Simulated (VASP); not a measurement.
The system is InBi.

```
In Bi
1.0
     4.95890    0.00000    0.00000
     0.00000    4.95890    0.00000
     0.00000    0.00000    4.83960
In Bi
2 2
Direct
  0.00000 0.00000 0.00000
  0.50000 0.50000 0.00000
  0.00000 0.50000 0.39180
  0.50000 0.00000 0.60820
```

| Property | Result |
| --- | --- |
| Program | VASP 6.6.1 |
| Task | relaxation of cell and atoms |
| Functional | RPBE |
| Potentials or basis | VASP PAW PBE potentials, release 64 (In_d, Bi_d) |
| Cutoff | 600 eV |
| k mesh | 8 × 8 × 8 |
| Occupations | gaussian, width 0.03 eV |
| Spin | no spin polarisation |

At the start: pressure 3.7 GPa; volume 29.75 Å³/atom.

Problem. How do energy, volume and symmetry change on relaxing?

Solution. Over 14 steps the energy falls by 28.3 meV/atom and the volume is 32.32 Å³/atom (+8.6 %); space group P4/nmm (No. 129, to 0.05 Å).

The path:
```tsv
step	energy change (eV)	largest force (eV/Å)	pressure (GPa)	volume (Å³)
1	0.0000	0.2655	3.66	119.01
2	-0.1029	0.0341	-0.66	131.11
3	-0.1075	0.0013	-0.03	128.83
4	-0.1074	0.0033	-0.09	129.03
5	-0.1098	0.0137	-0.08	129.03
6	-0.1124	0.0248	-0.04	129.02
7	-0.1101	0.0450	0.06	128.96
8	-0.1127	0.0285	0.00	129.01
9	-0.1127	0.0284	-0.01	129.01
10	-0.1128	0.0238	0.01	128.95
11	-0.1130	0.0130	0.10	128.74
12	-0.1131	0.0120	0.10	128.80
13	-0.1132	0.0110	0.06	128.96
14	-0.1134	0.0063	0.00	129.29
```

Final structure:
```xyz
4
Lattice="5.0400 0.0000 0.0000 0.0000 5.0400 0.0000 0.0000 0.0000 5.0899" Properties=species:S:1:pos:R:3 pbc="T T T"
In    5.0400    0.0000    0.0000
In    2.5200    2.5200    0.0000
Bi    0.0000    2.5200    1.9878
Bi    2.5200    0.0000    3.1022
```

Caveat: the PAW data sets were made with another functional, which shifts forces and pressure a little.

Time and hardware: the RPBE cell relaxation behind this (4 atoms in its input) took 14 min of wall time on one MPI rank of Intel Xeon 6975P-C (Granite Rapids). Command: `mpirun -np 1 vasp_std > vasp.out`. The host was shared with other jobs, which can slow a run.
